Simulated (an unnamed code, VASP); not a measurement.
# AlPt3 in VASP and in the unnamed code

```xyz
4
Lattice="3.8374 0.0000 0.0000 0.0000 3.8374 0.0000 0.0000 0.0000 3.8374" Properties=species:S:1:pos:R:3 pbc="T T T"
Pt    1.9187    0.0000    1.9187
Pt    1.9187    1.9187    0.0000
Pt    0.0000    1.9187    1.9187
Al    0.0000    0.0000    0.0000
```

Change from the starting cell: volume scaled by 0.96.

Alike in both runs: task single point; functional PBE; k mesh 7 × 7 × 7; occupations fermi-dirac, width 0.05 eV; no spin polarisation.

```csv
,VASP,unnamed code
version,VASP 6.6.1,unnamed code
potentials or method,"VASP PAW PBE potentials, release 64 (Pt, Al)",unnamed-code PAW
plane-wave cutoff (eV),520,420
valence electrons in the cell,33,57
```

```tsv
	VASP	unnamed code	unnamed code less VASP
gap on the k mesh at the Fermi level (eV)	none	none	-
pressure (GPa)	16.3	16.8	+0.44
```

A gap of «none» marks a metal or a gap that the smearing closes. The two sets of potentials don't hold the same shells in valence.

Spin-orbit coupling is left out, which matters for the levels of Pt.

Run times:

|  | VASP | unnamed code |
| --- | --- | --- |
| wall time | not given | 1.3 s |
| run on | 1 core | 2 threads |
| processor | Intel Xeon Platinum 8488C (Sapphire Rapids) | Arm Neoverse V2 |
| launch command | `mpirun -np 1 vasp_std > vasp.out` | `dft run input.yaml --threads 2 --pin off --max-ram 5120MiB --backend cpu --events-out ev --progress --plain --runs-dir out` |

Each time is that of a single run on a host shared with other jobs, which can slow it. A time includes anything else that the run computed. The unnamed code was a development build. These times show the scale of the cost.
